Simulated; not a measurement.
## What moves the pressure of TiOs?

```xyz
2
Lattice="3.0800 0.0000 0.0000 0.0000 3.0800 0.0000 0.0000 0.0000 3.0800" Properties=species:S:1:pos:R:3 pbc="T T T"
Ti    1.5400    1.5400    1.5400
Os    0.0000    0.0000    0.0000
```

Atoms are numbered in the order listed.

The cell is COD entry 1537945, as deposited and not checked against the literature; nothing was relaxed.

Level of theory: DFT, PBE, all-electron LAPW, scalar-relativistic.

Settings: a Γ-centred 13×13×13 k mesh, Fermi–Dirac smearing of 0.03 eV, basis error target 0.5 meV/atom, no spin polarisation.

Spin–orbit coupling is off unless a change turns it on.

In this reference run the pressure is 3.5 GPa (positive in compression). Each change below is made alone, on the same k mesh, with fractional coordinates held unless an atom is moved; x, y and z are the Cartesian axes.

(1) Order the changes by the shift of the pressure, most negative first.
A. x and y strained by +4 %, z held
B. volume scaled by 1.02
C. functional pbesol
D. atom 2 (Os) moved by (0.2000, 0.0000, 0.0000) Å
E. z strained by +3 % at fixed volume
F. functional lda

Results:

(1) A (-17.1 GPa), F (-13.7 GPa), C (-8.1 GPa), B (-5.0 GPa), E (+0.2 GPa), D (+3.4 GPa).

Cost: 7 timed runs behind this (inputs of 2 atoms) took 31 s to 3.2 min of wall time each (median 47 s), on one thread of Intel Xeon Platinum 8488C (Sapphire Rapids), where recorded. Launch command of the longest: `dft run input.yaml --threads 1 --pin off --max-ram 2048MiB --backend cpu --events-out ev --progress --plain --runs-dir out`. Some hosts were shared, and the program was a development build.
